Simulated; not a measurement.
WSe$_{2}$: how the free axis answers a strain

WSe$_{2}$, P6_3/mmc, a = 3.279 Å, c = 12.788 Å. The program: PBE+D3(BJ), PAW, 420 eV, Γ-centred 12×12×2 mesh on 6 atoms, Gaussian smearing 0.02 eV; no spin polarisation. Series: uniaxial strain along a, with b, c and atoms relaxed; x is the strain in per cent. y is the change of c in per cent of 12.788 Å.

```tsv
x (%)	y (%)
-3.0	?
-1.5	0.23
0.0	0.00
1.5	-0.24
3.0	-0.47
```

**Question.** Fit y = c1 x + c2 x² to the other rows, say what c1 measures, and predict the missing y.

**Answer.** Least squares on the rows shown. y = −0.1555 x − 0.0006061 x². So −c1 = 0.155 is Poisson's ratio for this pair of axes. Along b the same runs (not shown) give -0.13: b grows with the strained axis. At x = -3.0 the fit asked for gives 0.46 %. The run gave 0.45 %, so the fit is 0.01 % too high, a small miss on the scale of the series. The form still works here, 33 % of the fitted range beyond its end.

Spin–orbit coupling is left out, which can shift energies with elements as heavy as these.

Cost: 10 of the runs behind this (inputs of 6 atoms) took 15 s to 2.9 min of wall time each (median 69 s), on one thread of Intel Xeon 6975P-C (Granite Rapids) or Intel Xeon Platinum 8488C (Sapphire Rapids). The hosts were shared with other jobs. The program was a development build.
